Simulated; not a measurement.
The system is LaAg.

```xyz
2
Lattice="3.7600 0.0000 0.0000 0.0000 3.7600 0.0000 0.0000 0.0000 3.7600" Properties=species:S:1:pos:R:3 pbc="T T T"
La    1.8800    1.8800    1.8800
Ag    0.0000    0.0000    0.0000
```

```yaml
Program: an electronic-structure code
Task: relaxation of cell and atoms
Functional: LDA
Potentials_or_basis: built-in PAW
Cutoff: "420 eV (not typed: the program's choice for these potentials)"
k_mesh: 7 × 7 × 7
Occupations: fermi-dirac, width 0.05 eV
Spin: no spin polarisation
```

At the start: volume 26.58 Å³/atom.

Task: Where does the relaxation end?

Result: It ends after 5 steps and the volume is 25.44 Å³/atom (-4.3 %); space group Pm-3m (No. 221, to 0.05 Å).

The path:
```csv
step,energy change (eV),largest force (eV/Å),volume (Å³)
1,0.0000,0.0000,53.16
2,-0.0162,0.0000,50.05
3,-0.0190,0.0000,50.95
4,-0.0190,0.0000,50.89
5,-0.0189,0.0000,50.89
```

Final structure:
```cif
data_structure
_symmetry_space_group_name_H-M 'P 1'
_symmetry_Int_Tables_number 1
_cell_length_a 3.7056
_cell_length_b 3.7056
_cell_length_c 3.7056
_cell_angle_alpha 90.000
_cell_angle_beta 90.000
_cell_angle_gamma 90.000
_cell_volume 50.89
loop_
_atom_site_label
_atom_site_type_symbol
_atom_site_fract_x
_atom_site_fract_y
_atom_site_fract_z
_atom_site_occupancy
La1 La 0.50000 0.50000 0.50000 1
Ag1 Ag 0.00000 0.00000 0.00000 1
```

Caveat: the plane-wave basis is chosen anew once the cell has moved, so the energies of steps on either side of that aren't comparable; the PAW data sets come from PBE, with cores solved anew for the run's functional, which leaves a small shift of forces and pressure.

Time and hardware: the LDA cell relaxation behind this (2 atoms in its input) took 3.6 s (wall time) on 2 threads of Arm Neoverse V2, with a peak memory of 0.33 GiB. Command: `dft run input.yaml --threads 2 --pin off --max-ram 5632MiB --backend cpu --events-out ev --progress --plain --runs-dir out`. The host was shared with other jobs. The program was a development build.
